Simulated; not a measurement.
Input of a run:

input.yaml

```yaml
crystal:
  lattice:
    - [3.4464314246, 0.0, 0.0]
    - [-1.7232157123, 2.9846971661, 0.0]
    - [0.0, 0.0, 5.705266]
  atoms:
    - { symbol: Cd, position: [0.6666666667, 0.3333333333, 0.490441] }
    - { symbol: Zn, position: [0.0, 0.0, 0.996937] }
    - { symbol: O, position: [0.0, 0.0, 0.650632] }
    - { symbol: O, position: [0.6666666667, 0.3333333333, 0.097991] }
kpoints:
  mp_grid: { grid: [9, 9, 5] }
scf:
  occupations: { method: fermi_dirac, width: 0.05 }
hamiltonian:
  xc: pbesol
  pseudopotentials: { kind: all_electron, lapw: { basis_error: 0.002 } }
output: {}
phonons:
  method: fd
  supercell: [1, 1, 1]
```

Potentials or basis: all-electron LAPW, scalar-relativistic.

Command:

```bash
$ dft run input.yaml --threads 2 --pin off --max-ram 8192MiB --backend cpu --events-out ev --progress --plain --runs-dir out
```

Estimate the highest phonon frequency at Γ.

483 cm⁻¹.

Predict the band gap on the k mesh.

none (metal or under the smearing width).

What does it give for the largest force?

0.119 eV/Å.

Forces in eV/Å, atoms in the order of the input:
```
Cd   0.000  0.000  0.090
Zn   0.000  0.000 -0.119
O    0.000  0.000 -0.028
O    0.000  0.000  0.058
```

Caveat: a metal's response needs a denser mesh.

Timing: the PBEsol phonon run behind this took 12 min of wall time on 2 threads of Arm Neoverse V2, with a peak memory of 1 GiB. The host was shared, and the program was a development build.
